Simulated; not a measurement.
Set up this calculation, as the native input.

```yaml
Task: relaxation of cell and atoms
Functional: LDA
Potentials_or_basis: built-in PAW
Cutoff: "420 eV (not typed: the program's choice for these potentials)"
k_mesh: 7 × 7 × 7
Occupations: fermi-dirac, width 0.05 eV
Spin: no spin polarisation
```

Crystal: HgTe.

```
Hg Te
1.0
     0.00000    3.18000    3.18000
     3.18000    0.00000    3.18000
     3.18000    3.18000    0.00000
Hg Te
1 1
Direct
  0.00000 0.00000 0.00000
  0.50000 0.50000 0.50000
```

Measurements of this composition are mostly on another form, of space group No. 216.

One way to write it, as run:

input.yaml

```yaml
crystal:
  lattice:
    - [0.0, 3.18, 3.18]
    - [3.18, 0.0, 3.18]
    - [3.18, 3.18, 0.0]
  atoms:
    - { symbol: Hg, position: [0.0, 0.0, 0.0] }
    - { symbol: Te, position: [0.5, 0.5, 0.5] }
hamiltonian:
  xc: lda
  pseudopotentials: { kind: paw }
kpoints:
  mp_grid: { grid: [7, 7, 7] }
scf:
  occupations: { method: fermi_dirac, width: 0.05 }
output:
  forces: true
  stress: true
  eigenvalues: true
  write_density: true
  write_potential: true
  elf: true
  volumetric_format: npy
relax:
  f_tol: 0.01
  max_steps: 40
  cell: { stress_tol: 0.05 }
```

Potentials or basis: built-in PAW.

Command:

```bash
$ dft run input.yaml --threads 2 --pin off --max-ram 5632MiB --backend cpu --events-out ev --progress --plain --runs-dir out
```

It gave:

```json
{"Relaxed volume": "26.21 Å³/atom", "Relaxed cell": "a = 4.201 Å, b = 4.201 Å, c = 4.201 Å, α = 60.00°, β = 60.00°, γ = 60.00°", "Space group after relaxing (to 0.05 Å)": "Fm-3m (No. 225)", "Energy gained by relaxing": "181.7 meV/atom", "Ionic steps": "6", "Pressure after relaxing": "0.0 GPa", "Band gap on the k mesh": "none (metal or under the smearing width)"}
```

Caveat: the volume moved by over 15 %; the plane-wave basis is chosen anew once the cell has moved, so the energies of steps on either side of that aren't comparable; the volume moved by -19 % from the deposited cell, more than functionals usually miss; the PAW data sets come from PBE, with cores solved anew for the run's functional, which leaves a small shift of forces and pressure.

Run time: 6.2 s on 2 threads of Arm Neoverse V1, on a shared host, peak memory 0.34 GiB.
